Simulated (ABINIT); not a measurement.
Runs of ABINIT 10.8.3 (patched build) on ZrRu. Symmetry: Pm-3m, No. 221, cubic system. Conventional cell: a = 3.253 Å, b = 3.253 Å, c = 3.253 Å, α = 90.00°, β = 90.00°, γ = 90.00°. Around Ru (site symmetry m-3m) lie 8 Zr at 2.82 Å. Around Zr (site symmetry m-3m) lie 8 Ru at 2.82 Å. 

```csv
task,level,potentials or basis,cell,cutoff (eV),smearing,stop of the response cycle (tolvrs),acoustic sum rule (asr),fine-grid cutoff,pulay history (npulayit),line searches a band (nline),other keys,gap on the mesh (eV),pressure (GPa),largest force (eV/Å)
phonons,PBEsol,JTH PAW PBE v2.0,"atoms moved at random, drawn with an rms of 0.02 Å",327,gaussian 0.1 eV,1e-09,1,653.073 eV,-,-,-,none,-,0.08
single point,WC,PseudoDojo NC SR PBEsol v0.4 stringent,cell relaxed,1034,fermi-dirac 0.05 eV,-,-,-,-,-,-,none,(a),-
phonons,WC,PseudoDojo NC SR PBEsol v0.4 stringent,cell relaxed at zero pressure by an earlier run,1034,fermi-dirac 0.136 eV,1e-07,1,-,12,2,npulayit = 12; nline = 2,none,0.4,-
single point,PBEsol,JTH PAW PBE v2.0,atoms moved at random,327,fermi-dirac 0.05 eV,-,-,653.073 eV,-,-,-,none,-,0.08
relaxation of cell and atoms,WC,PseudoDojo NC SR PBEsol v0.4 stringent,relaxed,1034,fermi-dirac 0.05 eV,-,-,-,-,-,-,none,0.0,-
```

Alike in all rows: no spin polarisation; k mesh 6 × 6 × 6.

Question: Fill in the values left out.

Answer: (a) -0.4.

Caveats: the potentials were made for another functional, which shifts forces and pressure (some runs); the mesh is coarse for a metal's response (some runs); the PAW data sets were made with another functional, which shifts forces and pressure a little (some runs).

A k mesh can miss the band edges, and the runs leave out spin-orbit coupling on Ru, Zr.

A gap of «none» marks a metal or a gap under the smearing width.

Wall times: WC single point (2 atoms), 22 s; PBEsol single point (2 atoms), 29 s; WC cell relaxation (2 atoms), 1.7 min; WC phonon run, 2.2 min; PBEsol phonon run, 6.3 min. They ran on one thread of Arm Neoverse V2. The times give a sense of scale, and aren't a controlled comparison. The hosts were shared, so the times are rough.
